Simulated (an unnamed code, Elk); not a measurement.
## Where the states of GaIr lie

```cif
data_structure
_symmetry_space_group_name_H-M 'Pm-3m'
_symmetry_Int_Tables_number 221
_cell_length_a 3.0040
_cell_length_b 3.0040
_cell_length_c 3.0040
_cell_angle_alpha 90.000
_cell_angle_beta 90.000
_cell_angle_gamma 90.000
_cell_volume 27.11
loop_
_atom_site_label
_atom_site_type_symbol
_atom_site_symmetry_multiplicity
_atom_site_Wyckoff_symbol
_atom_site_fract_x
_atom_site_fract_y
_atom_site_fract_z
_atom_site_occupancy
Ga1 Ga 1 a 0.00000 0.00000 0.00000 1
Ir1 Ir 1 b 0.50000 0.50000 0.50000 1
```

The runs use the primitive cell with vectors (3.004, 0.000, 0.000), (0.000, 3.004, 0.000), (0.000, 0.000, 3.004) Å, to which the k mesh refers.

The cell comes from COD entry 1523837, which wasn't checked; take it as a given geometry.

Spin–orbit coupling is left out, though it moves levels of the heavy atoms by tenths of an eV or more.

The calculation used DFT, PBE, all-electron APW+lo, Dirac cores, scalar-relativistic bands (Elk 11.2.3 with local patches).

Numerical set-up: a Γ-centred 11×11×11 k mesh, Fermi–Dirac smearing of 0.0544 eV, R·Kmax = 8 on the mean sphere radius, lmax = 10, no spin polarisation; the unnamed code's LAPW agrees with Elk's plain run of this crystal in finding no gap (where the two part, Elk's levels and gaps are left out).

States per eV and cell, averaged over 0.6 eV, from -9.6 to 5.9 eV, with energies (bin centres) from the Fermi level; empty bins are left out. The partial columns, the largest 4 alone, are parts inside the muffin-tin spheres by angular momentum, or the part between the spheres (interstitial), summed over atoms of an element.

```tsv
E (eV)	total	Ir d	interstitial	Ga p	Ga s
-9.4	0.53	0.05	0.24	0.02	0.13
-8.8	0.96	0.19	0.39	0.02	0.26
-8.2	0.56	0.16	0.21	0.02	0.13
-7.6	0.35	0.09	0.14	0.03	0.05
-7.1	0.37	0.09	0.16	0.04	0.02
-6.5	0.93	0.34	0.36	0.10	0.02
-5.9	1.54	0.64	0.56	0.16	0.03
-5.3	1.58	0.89	0.47	0.10	0.01
-4.8	1.79	1.10	0.50	0.10	0.00
-4.2	1.31	0.78	0.36	0.09	0.00
-3.6	2.18	1.48	0.48	0.10	0.01
-3.0	2.15	1.55	0.39	0.08	0.01
-2.4	2.34	1.78	0.37	0.04	0.00
-1.9	1.83	1.42	0.27	0.03	0.01
-1.3	0.58	0.37	0.12	0.02	0.02
-0.7	0.32	0.17	0.07	0.01	0.03
-0.1	0.55	0.38	0.08	0.02	0.03
0.5	1.29	0.86	0.20	0.07	0.04
1.0	0.90	0.44	0.20	0.07	0.08
1.6	0.58	0.23	0.15	0.06	0.05
2.2	0.55	0.17	0.16	0.07	0.07
2.8	0.61	0.19	0.16	0.06	0.10
3.3	0.95	0.29	0.24	0.07	0.15
3.9	0.82	0.21	0.24	0.09	0.10
4.5	0.70	0.16	0.22	0.09	0.07
5.1	0.74	0.16	0.25	0.11	0.05
5.7	0.67	0.14	0.23	0.11	0.04
```

Q: Which of the resolved shells contributes most within 0.3 eV of the Fermi level?

A: Ir d, with 71 % of all states there; Ir s follows with 4 %.

Q: Where is the centre of the filled Ir d states between -15 eV and the top of the filled states?

A: -3.72 eV from the Fermi level.

Wall-clock with 2 atoms in the input: unnamed code, 37 s, on one thread (processor not recorded). The unnamed code was a development build.
